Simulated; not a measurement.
A plane-wave DFT run (scalar-relativistic PAW potentials unless the input names others): input and command.

```yaml
crystal:
  lattice:
    - [0.0, 2.2321681324, 2.1428814071]
    - [2.2321681324, 0.0, 2.1428814071]
    - [2.2321681324, 2.2321681324, 0.0]
  atoms:
    - { symbol: Li, position: [0.0, 0.0, 0.0] }
basis:
  ecutwfc: "30 meV"
kpoints:
  mp_grid: { grid: [20, 20, 20] }
hamiltonian:
  xc: pbesol
scf:
  occupations: { method: gaussian, width: 0.15 }
  max_iter: 60
output:
  forces: true
  eigenvalues: true
  stress: true
```

```bash
dft run input.yaml --threads 1 --pin off --max-ram 1228MiB --backend cpu --events-out ev --progress --plain --runs-dir out
```

Task: Will this input run?

Result: The program refuses it, because of a cutoff in the wrong unit (basis.ecutwfc: 420 → "30 meV"). With the sound run's settings it is accepted.

Abridged log:
```
Error: inconsistent input (basis.ecutwfc, kpoints): the smallest per-k basis holds n_pw = 0 plane waves (k-point 1, counted from 0 among those solved) but the deck needs at least 3 band(s) per channel, and no run solves more bands than the smallest per-k basis has plane waves; raise basis.ecutwfc until the smallest per-k basis, which caps the automatic band count, holds at least 3 plane waves
```